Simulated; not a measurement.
The system is SrCo2As2.

```
Sr As Co
1.0
    -1.99076    1.99076    5.72436
     1.99076   -1.99076    5.72436
     1.99076    1.99076   -5.72436
Sr As Co
1 2 2
Direct
  0.00000 0.00000 0.00000
  0.64865 0.64865 0.00000
  0.35135 0.35135 0.00000
  0.25000 0.75000 0.50000
  0.75000 0.25000 0.50000
```

The cell is a database's computed one.

Base run:

| Item | Value |
| --- | --- |
| Program | unnamed code |
| Functional | PBEsol |
| Potentials or basis | built-in PAW |
| Cutoff | 420 eV (not typed: the program's choice for these potentials) |
| k mesh | 8 × 8 × 8 |
| Occupations | fermi-dirac, width 0.05 eV |
| Spin | collinear spin, ferromagnetic start |
| Starting moments | [0.0, 0.0, 0.0, 2.5, 2.5] μB |
| Fixed moment | 5 μB |

Its results: pressure 4.8 GPa; site moments Sr +0.15; As +0.17; Co +1.80 μB; largest force 1.435 eV/Å.

Question: After a change of settings the same cell gave: pressure 8.4 GPa; site moments Sr +0.19; As +0.25; Co +2.05 μB; largest force 1.902 eV/Å. Which change was it?
A. fixed moment from 5 μB to 2 μB; moments at the start from [0.0, 0.0, 0.0, 2.5, 2.5] to [0.0, 0.0, 0.0, 1.0, 1.0]
B. fixed moment from 5 μB to 1 μB; moments at the start from [0.0, 0.0, 0.0, 2.5, 2.5] to [0.0, 0.0, 0.0, 0.5, 0.5]
C. fixed moment from 5 μB to 3 μB; moments at the start from [0.0, 0.0, 0.0, 2.5, 2.5] to [0.0, 0.0, 0.0, 1.5, 1.5]
D. fixed moment from 5 μB to 6 μB; moments at the start from [0.0, 0.0, 0.0, 2.5, 2.5] to [0.0, 0.0, 0.0, 3.0, 3.0]

Answer: D.

Caveats: the total moment is fixed, so each spin has its own Fermi level; the PAW data sets come from PBE, with cores solved anew for the run's functional, which leaves a small shift of forces and pressure; forces of over 1 eV/Å show positions far from the minimum, so gaps and moduli don't describe the material at rest; the thresholds are loose for stress.

Cost: 7 timed runs behind this (PBEsol single point; inputs of 5 atoms) needed 16 to 23 s of wall time each (median 20 s), on 2 threads of Intel Xeon Platinum 8259CL (Skylake/Cascade Lake). Launch command: `dft run input.yaml --threads 2 --pin off --max-ram 5632MiB --backend cpu --events-out ev --progress --plain --runs-dir out`. The hosts were shared, so the times are rough. The program was a development build.
